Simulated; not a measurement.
Input and command of a calculation (plane waves; scalar-relativistic PAW potentials unless the input names others):

```yaml
crystal:
  lattice:
    - [3.7068661351, 0.0, 0.0]
    - [-1.8534330675, 3.3707522535, 0.0]
    - [0.0, 0.0, 31.1216233429]
  atoms:
    - { symbol: Se, position: [0.6666666667, 0.3333333333, 0.4574342816] }
    - { symbol: Pt, position: [0.0, 0.0, 0.5] }
    - { symbol: Se, position: [0.3333333333, 0.6666666667, 0.5425657184] }
  periodic: [true, true, false]
basis:
  ecutwfc: 420
kpoints:
  mp_grid: { grid: [12, 12, 1] }
hamiltonian:
  xc: pbe
  dispersion: d3bj
  pseudopotentials: { kind: nc }
scf:
  occupations: { method: gaussian, width: 0.02 }
  max_iter: 50
output:
  forces: true
  eigenvalues: true
  stress: true
relax:
  adjacent_minimum: "off"
  f_tol: 0.01
  max_steps: 40
magnetization:
  spin_polarized: true
  spin_orbit: true
```

```bash
dft run input.yaml --threads 2 --pin off --max-ram 5120MiB --backend cpu --events-out ev --progress --plain --runs-dir out
```

Q: Will this input run?

A: The program refuses it, because of spin-orbit coupling on scalar files and without noncollinear: true (magnetization: not typed → {"spin_polarized": true, "spin_orbit": true}; hamiltonian.pseudopotentials: not typed → {"kind": "nc"}). Without those keys it is accepted.

Abridged log:
```
Error: 2 input errors — fix all and re-run
  1. inconsistent input (magnetization.spin_orbit, magnetization.noncollinear): true requires noncollinear: true — spin–orbit coupling acts on 2-spinor wavefunctions; set both flags
  2. inconsistent input (magnetization.spin_orbit, hamiltonian.pseudopotentials.kind): true requires a fully-relativistic hamiltonian.pseudopotentials.kind (nc_fr or paw_fr), or kind: all_electron without datasets and paw, which then solves Dirac's equation on LAPW. paw_fr resolves this project's PAW files (source: dft) by j as it reads them
```